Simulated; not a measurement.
**How much do the gradients of FeSi₂ depend on the method?**

Cell: a COD entry, ions relaxed with PBE at fixed cell.

```
Fe Si
1.0
     2.68400    0.00000    0.00000
     0.00000    2.68400    0.00000
     0.00000    0.00000    5.12800
Fe Si
1 2
Direct
  0.00000 0.00000 0.00000
  0.50000 0.50000 0.27293
  0.50000 0.50000 0.72707
```

Sites (sets of like atoms) are named by element and the number of their first atom in this list.

First run. Method: Kohn–Sham DFT, PBE, plane waves and PAW, scalar-relativistic, collinear spin, 420 eV cutoff, Γ-centred 17×17×9 k-points, Fermi–Dirac smearing 0.05 eV. Start moments as typed (μB): 3 on each Fe, none on the rest.

```tsv
site	atom	V_zz (10²¹ V/m²)	η	m (μB)
Fe	1	-4.11	0.00	0.00
Si	2	-2.88	0.00	0.00
```

Second run. The same atoms and settings, except that the functional is r2SCAN and the cutoff is 500 eV.

Q: What does the second run give?

A: 

```csv
site,atom,V_zz,η,change of V_zz,m (μB)
Fe,1,-5.00,0.00,-0.89,0.16
Si,2,-2.97,0.00,-0.09,-0.01
```

The largest change of V_zz is on Fe, from -4.11 to -5.00. In per cent, |V_zz| changes by +22 on Fe, +3 on Si (all sites that start above 2). The absolute magnetisation of the cell goes from 0.0 to 0.2 μB. Isomer shifts (Fe against α-Fe, from the density at the nucleus and a line fitted to measured compounds for each functional; the lines scatter by about 0.1 mm/s, so smaller changes between functionals mean little): Fe 0.23 → 0.20 mm/s.

The run finds no gap above 0.1 eV (a metal, or nearly one), so the gradients can move by 10 % or more with the k-mesh. With these PAW files V_zz is typically within 2 to 3 % of all-electron values, but misses above 10 % occur on Fe.
For the first run: The start moments die out, and the run ends without spin.
For the second run: The largest force is 0.3 eV/Å, so the atoms aren't at the calculated equilibrium and relaxing them would move these values. The program didn't check the stability of this electronic state in full, so a lower one may lie near. The run lost most of its start moments on Fe; a state with other moments may lie lower. The magnetic order is the one that the run reached from its start moments, not necessarily the measured one (the real compound may not order at all).

Run times: two timed runs behind this (inputs of 3 atoms) needed 12 s of wall time each, on 4 threads of Intel Xeon 6975P-C (Granite Rapids). Launch command: `dft run input.yaml --threads 4 --pin off --max-ram 8192MiB --backend cpu --events-out ev --progress --plain --runs-dir out`. The hosts were shared, so the times are rough. The program was a development build.
